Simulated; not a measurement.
## SbAs: convergence with k mesh

The system is SbAs.

```
CELL_PARAMETERS angstrom
2.03271 1.17359 3.71659
-2.03271 1.17359 3.71659
0.00000 -2.34718 3.71659
ATOMIC_POSITIONS crystal
Sb 0.77090 0.77090 0.77090
As 0.22910 0.22910 0.22910
```

The cell is a database's computed one.

```yaml
Program: an electronic-structure code
Task: convergence study
Functional: r2SCAN
Potentials_or_basis: PseudoDojo standard (PBE files)
Cutoff: 1143 eV
Density_cutoff: 4572 eV
k_mesh: 3 × 3 × 3
Occupations: methfessel-paxton, width 0.05 eV
Spin: no spin polarisation
```

These are the settings of the first run; the series varies k mesh, with any setting tied to it.

Hardware: 2 threads of AMD EPYC (Zen 3), with other jobs on the host.

```csv
k mesh,"energy less the tightest run, at zero smearing (meV/atom)",pressure (GPa),largest force (eV/Å),gap on the mesh (eV),SCF cycles,CPU time (s),peak memory (GiB)
3 × 3 × 3,-78.70,-0.65,0.317,1.453,8,19,0.68
4 × 4 × 4,-32.27,-0.82,0.395,0.132,8,28,0.7
5 × 5 × 5,-18.53,-0.95,0.250,0.165,8,37,0.7
6 × 6 × 6,-14.90,-0.79,0.189,0.000,8,52,0.73
7 × 7 × 7,-7.99,-0.75,0.155,0.061,8,66,0.75
9 × 9 × 9,-2.99,-0.65,0.130,0.000,8,88,0.82
11 × 11 × 11,-0.91,-0.64,0.134,0.000,8,180,0.94
13 × 13 × 13,0.00,-0.62,0.133,0.000,8,280,1.1
```

Against the tightest run, the energy stays within 1 meV/atom from 11 × 11 × 11 on; the pressure stays within 0.1 GPa from 9 × 9 × 9 on; the largest force stays within 0.005 eV/Å from 9 × 9 × 9 on; the gap on the mesh stays within 0.01 eV from 9 × 9 × 9 on. Meshes of other sizes hit other points, so gaps and Fermi surfaces needn't settle smoothly. The tightest run that finished is the yardstick and may itself not be fully converged.

Caveat, for the tightest run too: the meta-GGA runs on potentials made for a GGA; the potentials were made for another functional, which shifts forces and pressure. The run has no spin-orbit coupling, so splittings on Sb are missing.
